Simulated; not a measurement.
The system is ThS.

```
Th S
1.0
     0.00000    2.84100    2.84100
     2.84100    0.00000    2.84100
     2.84100    2.84100    0.00000
Th S
1 1
Direct
  0.00000 0.00000 0.00000
  0.50000 0.50000 0.50000
```

Base run:

- Program: an electronic-structure code
- Functional: RPBE
- Potentials or basis: built-in PAW
- Cutoff: 420 eV (not typed: the program's choice for these potentials)
- k mesh: 8 × 8 × 8
- Occupations: fermi-dirac, width 0.1 eV
- Spin: spin-orbit coupling, no magnetisation

Its results: band gap on the k mesh none (metal or under the smearing width); pressure 4.1 GPa.

Q: The run is repeated on the same cell with these changes: functional from RPBE to exchange-only PBE; occupations from fermi-dirac, width 0.1 eV to fermi-dirac, width 0.15 eV. What comes out?

A: Band gap on the k mesh none (metal or under the smearing width); pressure 17.8 GPa.

Caveats: the PAW data sets come from PBE, with cores solved anew for the run's functional, which leaves a small shift of forces and pressure; so large a pressure means that the cell lies far from this level's equilibrium, or that cutoff or potentials fall short (some runs).

Run times: of two timed runs behind this (inputs of 2 atoms), the shorter took 7.3 s of wall time and the longer 8.2 s, on 2 threads of Arm Neoverse V1. Launch command: `dft run input.yaml --threads 2 --pin off --max-ram 5120MiB --backend cpu --events-out ev --progress --plain --runs-dir out`. The hosts were shared with other jobs. The program was a development build.
